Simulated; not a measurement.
Crystal: Fe.

```
CELL_PARAMETERS angstrom
2.41537 0.00000 0.00000
1.20126 2.35867 0.00000
0.00726 -0.00016 4.27309
ATOMIC_POSITIONS crystal
Fe 0.13700 0.22948 0.25000
Fe 0.86300 0.77052 0.75000
```

This isn't the form of Fe at room conditions, which is bcc.

Below is the output of the program for this cell. Logs are shortened: lines on timing, memory, paths and dates and some standing lists are left out, and cuts for length are marked.

```text
Warning: RAYON_NUM_THREADS=2 ignored (pool sized by the plan → 2); use --threads N
LAPW: plane waves up to 9.272 Å⁻¹, error target 1.0e-3 eV per atom; small_component_spin mean_spin; Fe in spheres of 1.208 Å, 16 of its electrons in bands, Dirac shells [] (how accurate: hamiltonian.pseudopotentials.lapw.basis_error, Limitations)
Engine: dft, x86_64-unknown-linux-gnu
Pseudopotentials: kind: all_electron
Pseudopotential: Fe, LAPW, valence charge 16, lapw/all_electron/scalar/gaussian/Fe, Koelling and Harmon's equation, gaussian nucleus
Functional definition: PBEsol
  exchange = pbesol_x
  correlation = pbesol_c
Crystal: 2 atoms, lattice volume = 24.344 Å³
Basis set: ecut = 327.51447315798026 eV, 333 PW (Γ), exchange–correlation at level 2
Bands: 23, of which v1, the nominal top of the filled ones, is band 16 counted from 1 (15 counted from 0)
Symmetry: 2 space group operations
Space group: P-1 (ITA 2), of the structure as read, at distance tolerance 2.9e-5 Å
Magnetic group: BNS 2.4 (UNI 4), of the structure as read, at distance tolerance 2.9e-5 Å
k-points: 398 of 792
Non-local potential: Fe, projectors of the file, none
Initial density: superposition of atomic densities (chi_scale 0.1, normalization cell)
Starting moments: Σ|m| = 6 μB on 2 of 2 sites
Initial wavefunctions: plane waves of lowest kinetic energy (no species holds an atomic orbital)
Functional: x = pbesol(κ = 0.804, μ = 0.12345679012345678), c = pbesol(β = 0.046)
iter 1 solved again at ethr=7.07e-5 eV; its pass at ethr=1.00e-1 eV (dr2=2.26e-2 eV) is discarded
SCF iter   1: F=—  HF=-69204.337607 eV  |F-HF|=—  |Δ(HF+E_count)|=         —  Δρ=1.93e-2 (↑1.85e-2 ↓1.93e-2)  dr2=2.29e-2  dr2_m=6.97e-2  M=5.158 μB ∫|m|=5.210 μB  β_m=0.30  ethr=7.07e-5  ⟨swp⟩=3.2  Hψ=137824  notcnv=0
Mixer restart at iter 1: flushing history
preconditioner: auto → none  [metal: Δε(μ)=0.001 eV  Ē_g=8.507 eV  σ=0.050 eV  W_gap=0.00  n_scr=4 (ndim 8)  ℏωp=30.1 eV  f_vac=0.000  D(μ)=2.11/eV (n_scr^D=22)  sad-step TF]
SCF iter   2: F=—  HF=-69204.402126 eV  |F-HF|=—  |Δ(HF+E_count)|=   6.45e-2  Δρ=1.39e-2 (↑1.27e-2 ↓1.39e-2)  dr2=1.12e-2  dr2_m=3.51e-2  M=5.149 μB ∫|m|=5.224 μB  β_m=0.45  ethr=7.07e-5  ⟨swp⟩=2.0  Hψ=51521  notcnv=0  defer=5
[... 9 lines left out ...]
SCF converged after 8 iterations
Magnetization: 5.0014 μB (18.5007 up, 13.4993 down)
Absolute magnetization: 5.1799 μB (∫|ρ↑−ρ↓|)
Spin contamination: 0.0767 ħ² per cell (⟨S²⟩ above its minimum at these occupations)
Per-site moments (μB) at R_I (Å): [(2.540924003315169, 1.2076867288040563), (2.540924003315169, 1.2076867288040563)]
Free energy (F): -69204.494250 eV
Harris-Foulkes:  -69204.494250 eV  (|F-HF|=2.43e-9)
Internal energy: -69204.477014 eV  (E = F + TS)
E sigma→0 (E₀):  -69204.485632 eV
Entropy (-TS):   -0.017236 eV (-8.618 meV/atom)
Fermi energy:    17.205152 eV
--- Per-component energies (eV) ---
  E_band       = -463.523365
  E_kinetic    = 70144.264736
  E_xc         = -2980.029951
  E_electrostatic = -136368.711799  (all electrons and nuclei)
  E_smearing   = -0.017236  (= −TS)
  E_closure    = 0.000000  (closes the sum)
  E_atoms      = -69185.398888  (free atoms, spherical and without spin; not in F)
  Σ components = -69204.494250   (vs F -69204.494250, Δ=0.00e0)
  Basis errors (estimates in eV, not in F): energy 3.1e-4 per atom: plane waves 2.7e-4 (1.4e-4 summed), levels above the bands 1.1e-82, relativity 5.9e-9, radial functions 3.6e-5, core shells 1.1e-8; eigenvalues (radial functions only) 5.6e-7; not estimated: angular momenta, meshes, grids; target (lapw.basis_error) 1.0e-3; muffin-tin radii Fe 1.208 Å
--- Forces (eV/Å), atoms counted from 1 ---
  atom   1  Fe     0.02826349    -0.06669264     0.00009530
  atom   2  Fe    -0.02826349     0.06669264    -0.00009530
  max |Σ_I F_I| component: 0.00e0 eV/Å
--- Stress (GPa, compression-positive) ---
      -12.061327      -0.231558       0.062921
       -0.231558     -12.497478      -0.002588
        0.062921      -0.002588     -11.188521
  P = ⅓ Tr σ = -11.9158 GPa (-119.158 kbar)
--- Band table (eV; the first three rows and the last of 796) ---
  k-point 0 ↑: bands = ["-70.7385", "-70.6867", "-37.0490", "-36.8174", "-36.7508", "-36.7341", "-36.6684", "-36.6595", "8.7448", "12.3426", "14.2976", "14.3750", "15.0908", "15.0999", "15.4574", "15.5112", "15.9935", "16.2097", "16.6995", "16.7700", "22.8094", "35.0466", "39.2359"]
  k-point 1 ↑: bands = ["-70.7350", "-70.6902", "-37.0285", "-36.8149", "-36.7549", "-36.7536", "-36.6678", "-36.6601", "8.9945", "12.2514", "14.2953", "14.3570", "14.9996", "15.2125", "15.3784", "15.4374", "15.9221", "16.0972", "16.2723", "16.6632", "24.1320", "35.3463", "37.4445"]
  k-point 2 ↑: bands = ["-70.7256", "-70.6997", "-36.9727", "-36.8266", "-36.7879", "-36.7659", "-36.6661", "-36.6617", "9.7110", "11.7720", "14.3232", "14.3410", "14.7708", "14.7780", "15.2718", "15.3120", "15.5912", "16.2668", "16.3599", "16.3770", "26.9703", "33.9889", "36.2284"]
  k-point 397 ↓: bands = ["-67.7429", "-67.7156", "-34.2624", "-34.2150", "-34.0515", "-33.9951", "-33.9249", "-33.8764", "13.9947", "14.6574", "15.0038", "15.9797", "17.1260", "17.4779", "18.0758", "19.1268", "19.2888", "19.5981", "20.2124", "22.6509", "26.2562", "26.9745", "30.7299"]
```

Question: Write the input and the command behind it.

Answer: Single point with PBEsol, collinear spin, ferromagnetic start. The files as run (others can give the same):

input.yaml
```yaml
crystal:
  lattice:
    - [2.4153734936, 0.0, 0.0]
    - [1.2012560615, 2.3586740141, 0.0]
    - [0.0072576999, -0.0001609533, 4.2730867543]
  atoms:
    - { symbol: Fe, position: [0.13699537, 0.22948466, 0.2499991], spin: 3.0 }
    - { symbol: Fe, position: [0.86300463, 0.77051534, 0.7500009], spin: 3.0 }
kpoints:
  mp_grid: { grid: [12, 11, 6] }
scf:
  occupations: { method: fermi_dirac, width: 0.05 }
hamiltonian:
  xc: pbesol
  pseudopotentials: { kind: all_electron, lapw: { basis_error: 0.001 } }
magnetization:
  spin_polarized: true
output:
  forces: true
  stress: true
  eigenvalues: true
```

Potentials or basis: all-electron LAPW, scalar-relativistic.
The run is started by
```bash
$ dft run input.yaml --threads 2 --pin off --max-ram 6144MiB --backend cpu --events-out ev --progress --plain --runs-dir out
```

Timing: the PBEsol single point behind this (2 atoms in its input) took 2.7 min of wall time on 2 threads of Intel Xeon at 2.5 GHz (Skylake/Cascade Lake), with a peak memory of 1.3 GiB. The host was shared, so the time is rough. The program was a development build.
